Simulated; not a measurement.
# Formation energy of HfV2

Method: PBE with spin–orbit coupling; two-component spinors; PAW, 420 eV, Γ-centred 8×8×8 mesh, 0.05 eV Gaussian smearing; PAW files: the program's generated set soft_2.

The chain of runs began from a cell as deposited in COD, expanded in volume.

The structure is cubic, space group Fd-3m (No. 227). The conventional cell has a = 7.309 Å, b = 7.309 Å, c = 7.309 Å, α = 90.00°, β = 90.00°, γ = 90.00°. Hf (site symmetry -43m) has 12 V at 3.03 Å and 4 Hf at 3.17 Å as nearest neighbours. V (site symmetry -3m) has 6 V at 2.58 Å as nearest neighbours. (Shells end 15 % past the nearest neighbour.)

The elements were computed in their standard states with the same datasets, cutoff and functional. Total energies depend on the potentials used, so only differences within one code and one set of settings carry meaning.

Energy of the relaxed cell (6 atoms, smearing extrapolated to zero): -43129.856 eV. Elements, in eV/atom: Hf -15739.993, V -2912.504.

**Question.** What is the formation energy?

**Answer.** [-43129.856 − (2 × -15739.993 + 4 × -2912.504)] / 6 = 0.02 eV/atom, or 2 kJ per mole of atoms.

The value is for 0 K, without zero-point energy. A positive value means that this structure is unstable even against the elements at this level.

The starting moments died out; a magnetic state reached from other starts isn't excluded.

Timing: the run behind this (6 atoms in its input, 2 SCF iterations) needed 4.8 min of wall time on 4 threads of Intel Xeon Platinum 8259CL (Skylake/Cascade Lake), with a peak memory of 3.7 GiB. Launch command: `dft run input.yaml --threads 4 --pin off --max-ram 7168MiB --backend cpu --events-out ev --progress --plain --runs-dir out`. The host was shared, and the program was a development build.
